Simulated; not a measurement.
**SnSe2: a single-point run**

Wanted: a converged single-point run for SnSe2, and a check of what comes out. The structure is shown as the input types it.

Program: an electronic-structure code. Level of theory: density functional or hybrid calculation with the settings of its input, plane waves (as first typed). These are calculated values, not measurements.

4 further runs of the same task are left out: 4 that didn't finish.

### 1 The system as given

The structure is trigonal, space group P-3m1 (No. 164). The conventional cell has a = 3.825 Å, b = 3.825 Å, c = 6.227 Å, α = 90.00°, β = 90.00°, γ = 120.00°. Around Sn (site symmetry -3m) lie 6 Se at 2.71 Å. Se (site symmetry 3m) has 3 Sn at 2.71 Å as nearest neighbours.

As a file:

```cif
data_structure
_symmetry_space_group_name_H-M 'P-3m1'
_symmetry_Int_Tables_number 164
_cell_length_a 3.8252
_cell_length_b 3.8252
_cell_length_c 6.2271
_cell_angle_alpha 90.000
_cell_angle_beta 90.000
_cell_angle_gamma 120.000
_cell_volume 78.91
loop_
_atom_site_label
_atom_site_type_symbol
_atom_site_symmetry_multiplicity
_atom_site_Wyckoff_symbol
_atom_site_fract_x
_atom_site_fract_y
_atom_site_fract_z
_atom_site_occupancy
Sn1 Sn 1 a 0.00000 0.00000 0.00000 1
Se1 Se 2 d 0.33333 0.66667 0.25308 1
```

### 2 The calculation

input.yaml reads:

```yaml
crystal:
  lattice:
    - [3.8251638404, 0.0, 0.0]
    - [-1.9125819202, 3.3126890594, 0.0]
    - [0.0, 0.0, 6.2270561301]
  atoms:
    - { symbol: Sn, position: [0.0, 0.0, 0.0] }
    - { symbol: Se, position: [0.3333333333, 0.6666666667, 0.2530760434] }
    - { symbol: Se, position: [0.6666666667, 0.3333333333, 0.7469239566] }
kpoints:
  mp_grid: { grid: [6, 6, 2] }
hamiltonian:
  xc: hse06
scf:
  occupations: { method: cold, width: 1.5 }
  n_extra_bands: 4
output:
  forces: true
  stress: true
  eigenvalues: true
```

On the command line:

```
$ dft run input.yaml --threads 4 --pin off --max-ram 3686MiB --backend cpu --events-out ev --progress --plain --runs-dir out
```

Q: Will this input give a usable result? If not, why, and what should change?

The program finished normally, with warnings (stress exchange threshold loose, stress scf threshold loose). Its log warns: «output.stress: scf.convergence.dr2_threshold = 1e-7 eV (the SCF's general default) is looser than the 3e-10 eV advised for a printed stress (1e-10 eV for each atom of the ...»

Look at the input: scf.occupations.method is cold; scf.occupations.width is 1.5. The width is far wider than usual, so occupations near the Fermi level are blurred and the entropy term grows.

Run again and compare: delete scf.occupations.width (the default then holds) and set scf.occupations.method to fixed.

Run times: of two timed runs behind this (inputs of 3 atoms), the shorter took 27 s of wall time and the longer 28 s, on 4 threads of Arm Neoverse N1. Of these: HSE06 single point, 27 s. The hosts were shared with other jobs. The program was a development build.
